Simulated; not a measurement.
BiPO4 (P2_1/m) from a database structure, relaxed with r2SCAN. The symmetry is P2_1/m (No. 11, monoclinic); conventional cell a = 4.740 Å, b = 7.202 Å, c = 4.741 Å, β = 95.1°, 13.43 Å³ an atom. Bi is surrounded by 8 O at 2.38–2.75 Å; P is surrounded by 4 O at 1.53–1.55 Å; O is surrounded by 1 P at 1.55 Å and 2 Bi at 2.38–2.42 Å; O is surrounded by 1 P at 1.53 Å and 2 Bi at 2.39–2.74 Å; O is surrounded by 1 P at 1.53 Å and 2 Bi at 2.38–2.75 Å.

```xyz
12
Lattice="4.7407 0.0000 0.0139 0.0000 7.2025 0.0000 -0.4325 0.0000 4.7199" Properties=species:S:1:pos:R:3 pbc="T T T"
Bi    3.7378    1.8006    4.1041
Bi    0.5703    5.4019    0.6296
P     1.4735    1.8006    1.6139
P     2.8346    5.4019    3.1199
O     0.8119    3.0046    0.8888
O     3.1310    5.4019    1.6167
O     3.4962    6.6059    3.8450
O     3.4962    4.1979    3.8450
O     0.8119    0.5966    0.8888
O     1.1772    1.8006    3.1170
O     2.9977    1.8006    1.4551
O     1.3104    5.4019    3.2787
```

4 runs of a PAW code on this cell differ in the functional (and in the settings that go with it). Levels are in eV from each run's valence top; v1 is the last filled band, c1 the first empty one.

Run A, mean stress 0.0 GPa (compression positive):

| point | v4 | v3 | v2 | v1 | c1 | c2 |
| --- | --- | --- | --- | --- | --- | --- |
| Γ | -1.42 | -1.20 | -1.11 | -0.96 | 5.39 | 6.27 |
| Z | -1.13 | -1.13 | -0.96 | -0.96 | 5.72 | 5.72 |
| D | -0.68 | -0.68 | 0.00 | 0.00 | 4.77 | 4.77 |

Run B, mean stress -0.6 GPa (compression positive):

| point | v4 | v3 | v2 | v1 | c1 | c2 |
| --- | --- | --- | --- | --- | --- | --- |
| Γ | -1.72 | -1.41 | -1.36 | -1.23 | 6.17 | 7.09 |
| Z | -1.41 | -1.41 | -1.06 | -1.06 | 6.53 | 6.53 |
| D | -0.93 | -0.93 | -0.01 | -0.01 | 5.56 | 5.56 |

Run C, mean stress +5.3 GPa (compression positive):

| point | v4 | v3 | v2 | v1 | c1 | c2 |
| --- | --- | --- | --- | --- | --- | --- |
| Γ | -1.29 | -1.10 | -1.00 | -0.84 | 4.85 | 5.70 |
| Z | -1.01 | -1.01 | -0.92 | -0.92 | 5.18 | 5.18 |
| D | -0.58 | -0.58 | 0.00 | 0.00 | 4.28 | 4.28 |

Run D, mean stress -0.7 GPa (compression positive):

| point | v4 | v3 | v2 | v1 | c1 | c2 |
| --- | --- | --- | --- | --- | --- | --- |
| Γ | -1.76 | -1.44 | -1.39 | -1.26 | 6.91 | 7.84 |
| Z | -1.44 | -1.44 | -1.07 | -1.07 | 7.28 | 7.28 |
| D | -0.95 | -0.95 | -0.01 | -0.01 | 6.29 | 6.29 |

Question: Match the runs to PBE, r2SCAN, HSE06, PBE0.

Answer: A is r2SCAN, B is HSE06, C is PBE, D is PBE0. In order of the gap: PBE 3.88, r2SCAN 4.36, HSE06 5.14, PBE0 5.86 eV. The stress vanishes for r2SCAN, which relaxed the cell.

(Simulation; spin polarisation is off.)

Spin-orbit coupling is left out; in compounds of Pb, Bi, Tl or Hg it can lower a gap by up to about 1 eV, split its edges or invert the bands.

The program warns that its thresholds are loose for a hybrid's stress.

The meshes of the hybrids are coarse, so their gaps aren't converged to the digits shown.

Wall time of the runs with 12 atoms in the input: r2SCAN single point, 6.3 s; PBE band structure, 11 s; PBE relaxation, 41 s; r2SCAN relaxation, 42 s; HSE06 single point, 55 s; PBE0 single point, 69 s. They ran on one NVIDIA H100 GPU, with 2 threads of AMD EPYC 7R13 (Zen 3). Each time covers all that its run computed. The hosts were shared with other jobs. The program was a development build.
